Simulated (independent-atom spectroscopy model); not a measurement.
Simulated without chemical shifts from Dirac-Slater cross sections, dipole angular factors and TPP-2M paths; analyser transmission is flat. The TPP-2M gap parameter is set to 0, which shortens the paths if the solid is an insulator. Listed are full shells bound by more than 14 eV, with kinetic energy above 150 eV and area above 1 % of the strongest (a doublet is listed only if both partners pass the cuts on binding and kinetic energy, and then whole if its stronger partner passes 1 %); Auger lines and the 2s levels of N, O and F are left out, and shallow levels are bands in real solids. Conditions: photon energy 1253.6 eV, 60° between source and analyser; density 5.168 g/cm³.

Q: Every element of the compound shows at least one peak. Which elements are present, and in what ratio?

```
binding energy (eV)  relative intensity
               58.9                19.7
               59.9                10.1
              101.0                11.5
              532.0                66.6
              778.1               100.0
              793.2                50.4
              925.1                27.4
```

In this model the signal per atom, relative to the largest, is 1.00 for the peak at 778.1, 0.333 for the peak at 532.0.

A: CoO₂. Assignments: 58.9 Co 3p3/2, 59.9 Co 3p1/2, 101.0 Co 3s, 532.0 O 1s, 778.1 Co 2p3/2, 793.2 Co 2p1/2, 925.1 Co 2s. Intensity over signal per atom gives Co 100.0/1.00 ≈ 100, O 66.6/0.333 ≈ 200, in the ratio 1 : 2.
